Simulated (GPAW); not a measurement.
Here is a GPAW 26.7.0 calculation.

Contents of run.py:

```python
from ase.dft.bandgap import bandgap
from ase.io import read, write
from ase.units import GPa
from gpaw import GPAW, PW

atoms = read('POSCAR')

calc = GPAW(mode=PW(450),
            xc='PBE',
            kpts={'size': (7, 7, 7), 'gamma': True},
            occupations={'name': 'fermi-dirac', 'width': 0.05},
            nbands=11,
            maxiter=120,
            txt='gpaw.txt')
atoms.calc = calc
energy = atoms.get_potential_energy()
forces = atoms.get_forces()
stress = atoms.get_stress()
calc.write('gs.gpw')
write('result.traj', atoms)
print(f'Energy: {energy:.6f} eV')
print('Forces (eV/A):')
print(forces.round(4))
print('Stress (GPa):', (stress / GPa).round(3))
print('Fermi level:', round(calc.get_fermi_level(), 4), 'eV')
print(f'Gap: {bandgap(calc)[0]:.4f} eV, direct: {bandgap(calc, direct=True)[0]:.4f} eV')
```

The input POSCAR:

```
AlAs
1.0
    0.0000000000      2.8304000000      2.8304000000
    2.8304000000      0.0000000000      2.8304000000
    2.8304000000      2.8304000000      0.0000000000
As Al
1 1
Direct
    0.7500000000      0.7500000000      0.7500000000
    0.0000000000      0.0000000000      0.0000000000
```

Potentials or basis: GPAW PAW data sets (gpaw-data 1.2.1), pw.

Command:

```sh
$ OMP_NUM_THREADS=1 python run.py
```

Q: Estimate the band gap on the k mesh.

A: 1.54 eV, indirect (least direct gap 2.06 eV).

Q: Estimate the pressure.

A: 2.9 GPa.

Caveat: the cutoff is short for stress and forces, so pressures can be off by a GPa or more; an odd mesh through Γ misses points on the zone boundary, where band edges often lie. PBE gaps usually lie below the measured ones, often by a third to a half.

Time and hardware: the PBE single point behind this (2 atoms in its input) took 4.5 s of wall time on one thread of AMD EPYC 7B13 (Zen 3). The host was shared with other jobs.
